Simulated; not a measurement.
Structures of ReS$_{2}$: which is lowest?

Plane-wave DFT with scalar-relativistic PAW potentials, cutoff 420 eV, Γ-centred meshes chosen by cell and gap, Gaussian smearing with energies taken to zero width. Every cell was relaxed (cell and atoms) in a run of its own, within the symmetry of its start. Functional: PBE+D3(BJ).

Relaxed structures (starts from databases or built by putting these elements on another compound's sites):
A. P6_3/mmc, 6 atoms in the computed cell, a = 3.106 Å, c = 11.983 Å; sites (symmetry × multiplicity) Re -6m2 × 2, S 3m. × 4; start: built
B. P-6m2, 3 atoms in the computed cell, a = 3.052 Å, c = 6.604 Å; sites (symmetry × multiplicity) Re -6m2 × 1, S 3m. × 2; start: built

Rank them by energy. Could pressure change the order?

| structure | group | E − E(lowest) (meV/atom) | V (Å³/atom) | gap on mesh (eV) |
| --- | --- | --- | --- | --- |
| A | P6_3/mmc | 0.0 | 16.68 | 0.00 |
| B | P-6m2 | 32 | 17.76 | 0.00 |

A is lowest, 32 meV/atom under B. The lowest is also the densest of these, so pressure wouldn't bring one of the others in at first order. Other structures may lie lower than all of these, and vibrations aren't counted.

Spin-orbit coupling is left out, which matters for the bands of heavy elements.

Timing: of two timed runs behind this (PBE+D3(BJ) cell relaxation; inputs of 3 to 6 atoms), the shorter took 68 s of wall time and the longer 4.5 min, on one thread of Arm Neoverse V2. Launch command: `dft run input.yaml --threads 1 --pin off --max-ram 2560MiB --backend cpu --events-out ev --progress --plain --runs-dir out`. The hosts were shared with other jobs. The program was a development build.
